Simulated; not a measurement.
Crystal: TaSeS.

```
CELL_PARAMETERS angstrom
3.43333 0.00000 0.00000
-1.71666 2.97335 0.00000
0.00000 0.00000 6.39995
ATOMIC_POSITIONS crystal
Ta 0.00000 0.00000 0.01060
Se 0.66667 0.33333 0.74391
S 0.33333 0.66667 0.24549
```

The cell comes from a database or a generator and needn't be the stable form of this composition.

```yaml
Program: an electronic-structure code
Task: relaxation of cell and atoms
Functional: LDA
Potentials_or_basis: built-in PAW
Cutoff: "420 eV (not typed: the program's choice for these potentials)"
k_mesh: 9 × 9 × 4
Occupations: fermi-dirac, width 0.05 eV
Spin: no spin polarisation
Hubbard_terms: Ta d U = 2 eV
```

At the start: volume 21.78 Å³/atom.

Question: How do energy, volume and symmetry change on relaxing?

Answer: It ends after 7 steps and the volume is 19.34 Å³/atom (-11.2 %); space group P3m1 (No. 156, to 0.05 Å).

The path:
```csv
step,energy change (eV),largest force (eV/Å),volume (Å³)
1,0.0000,0.5949,65.33
2,-0.0289,0.9691,56.80
3,-0.0968,0.0301,59.07
4,-0.1005,0.0269,57.68
5,-0.1007,0.0175,58.12
6,-0.1008,0.0010,58.03
7,-0.0998,0.0009,58.03
```

Final structure:
```
CELL_PARAMETERS angstrom
3.36066 0.00000 0.00000
-1.68033 2.91042 0.00000
0.00000 0.00000 5.93285
ATOMIC_POSITIONS crystal
Ta 0.00000 0.00000 0.01062
Se 0.66667 0.33333 0.72638
S 0.33333 0.66667 0.26301
```

Caveat: the plane-wave basis is chosen anew once the cell has moved, so the energies of steps on either side of that aren't comparable; U without spin polarisation on a metal has little footing; the PAW data sets come from PBE, with cores solved anew for the run's functional, which leaves a small shift of forces and pressure.

Cost: the LDA+U cell relaxation behind this (3 atoms in its input) took 32 s of wall time on 2 threads of Arm Neoverse V2, with a peak memory of 0.44 GiB. Command: `dft run input.yaml --threads 2 --pin off --max-ram 5632MiB --backend cpu --events-out ev --progress --plain --runs-dir out`. The host was shared, and the program was a development build.
